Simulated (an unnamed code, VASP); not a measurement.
**One calculation of InAs, two programs**

```
In As
1.0
     4.31140    0.00000    0.00000
    -2.15570    3.73378    0.00000
     0.00000    0.00000    7.08879
In As
2 2
Direct
  0.66667 0.33333 0.50059
  0.33333 0.66667 0.00059
  0.66667 0.33333 0.87491
  0.33333 0.66667 0.37491
```

Alike in both runs: task single point; functional PBEsol; k mesh 9 × 9 × 6; occupations gaussian, width 0.1 eV; no spin polarisation.

|  | VASP | unnamed code |
| --- | --- | --- |
| version | VASP 6.6.1 | unnamed code |
| potentials or method | VASP PAW PBE potentials, release 64 (In_d, As) | scalar-relativistic, plane waves, PAW |
| plane-wave cutoff (eV) | 520 | 650 |
| valence electrons in the cell | 36 | 56 |

|  | VASP | unnamed code | unnamed code less VASP |
| --- | --- | --- | --- |
| gap on the k mesh at the Fermi level (eV) | none | none | - |
| pressure (GPa) | -0.7 | -0.7 | -0.01 |

A gap of «none» marks a metal or a gap that the smearing closes. With one functional, cell and mesh, what is left measures potentials, basis and numerics. The two sets of potentials don't hold the same shells in valence.

Caveats: the PAW data sets were made with another functional, which shifts forces and pressure a little (VASP).

How long it took:

|  | VASP | unnamed code |
| --- | --- | --- |
| wall time | not given | 22 s |
| run on | 1 core | 1 thread |
| processor | AMD EPYC 7R13 (Zen 3) | Intel Xeon at 2.7 GHz |
| launch command | `mpirun -np 1 vasp_std > vasp.out` | `dft run input.yaml --threads 1 --pin off --max-ram 3072MiB --backend cpu --events-out ev --progress --plain --runs-dir out` |

Each time is that of a single run on a host shared with other jobs, which can slow it. A time includes anything else that the run computed. The unnamed code was a development build. These times show the scale of the cost.
